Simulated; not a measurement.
# SeO2: ¹⁷O NMR of the central transition

Cell: an entry of the Crystallography Open Database (COD), ions relaxed with PBE at fixed cell.

```
Se O
1.0
     5.07100    0.00000    0.00000
     0.00000    4.48320    0.00000
     0.00000    0.00000   14.96720
Se O
8 16
Direct
  0.50000 0.03920 0.00358
  0.50000 0.96080 0.50358
  0.50000 0.51083 0.25155
  0.50000 0.48917 0.75155
  0.00000 0.09821 0.69062
  0.00000 0.90179 0.19062
  0.00000 0.34153 0.43868
  0.00000 0.65847 0.93868
  0.50000 0.59987 0.48533
  0.50000 0.40013 0.98533
  0.24994 0.61824 0.17048
  0.75006 0.38176 0.67048
  0.75006 0.61824 0.17048
  0.24994 0.38176 0.67048
  0.00000 0.47482 0.33617
  0.00000 0.52518 0.83617
  0.00000 0.03904 0.08864
  0.00000 0.96096 0.58864
  0.25100 0.05811 0.42022
  0.74900 0.94189 0.92022
  0.74900 0.05811 0.42022
  0.25100 0.94189 0.92022
  0.50000 0.15317 0.22753
  0.50000 0.84683 0.72753
```

Sites (sets of like atoms) are named by element and the number of their first atom in this list.

All values are calculated (DFT, PBE, plane waves and PAW, scalar-relativistic, 420 eV cutoff, Γ-centred 5×5×2 k-points, Fermi–Dirac smearing 0.02 eV), not measured.

¹⁷O has I = 5/2 and Q = -25.58 mb (Pyykkö 2018); at 16.4 T its Larmor frequency is ν₀ = 94.7 MHz. Only the quadrupole interaction is simulated: positions count from each site's isotropic chemical shift, and J coupling is left out, as are shift anisotropy and dipolar coupling, which fast spinning averages.

(1) Simulate the second-order pattern (fast magic-angle spinning, Gaussian broadening 0.6 kHz) of site O17 (1 Se at 1.65 Å).

Results:

(1) The calculation gives C_Q = -8.41 MHz and η = 0.25, so ν_Q = 1.26 MHz and the centre of gravity lies at -48.3 ppm (-4.58 kHz).

(offset (kHz), height): (-11.83, 0), (-11.46, 2), (-11.09, 6), (-10.71, 8), (-10.34, 8), (-9.97, 8), (-9.59, 9), (-9.22, 9), (-8.85, 9), (-8.47, 10), (-8.10, 19), (-7.72, 37), (-7.35, 50), (-6.98, 64), (-6.60, 86), (-6.23, 86), (-5.86, 71), (-5.48, 63), (-5.11, 60), (-4.74, 59), (-4.36, 60), (-3.99, 62), (-3.61, 65), (-3.24, 73), (-2.87, 88), (-2.49, 100), (-2.12, 86), (-1.75, 70), (-1.37, 60), (-1.00, 38), (-0.63, 10), (-0.25, 1)

At O17 V_zz points along its bond to Se (within 1°).

The database entry as given showed forces above 3 eV/Å or a pressure above 30 GPa, though relaxing it moves no atom far.

Cost: the run behind this (24 atoms in its input) took 8.7 min on one thread of Arm Neoverse V2. Command: `dft run input.yaml --threads 1 --pin off --max-ram 3072MiB --backend cpu --events-out ev --progress --plain --runs-dir out`. The host was shared with other jobs. The program was a development build.
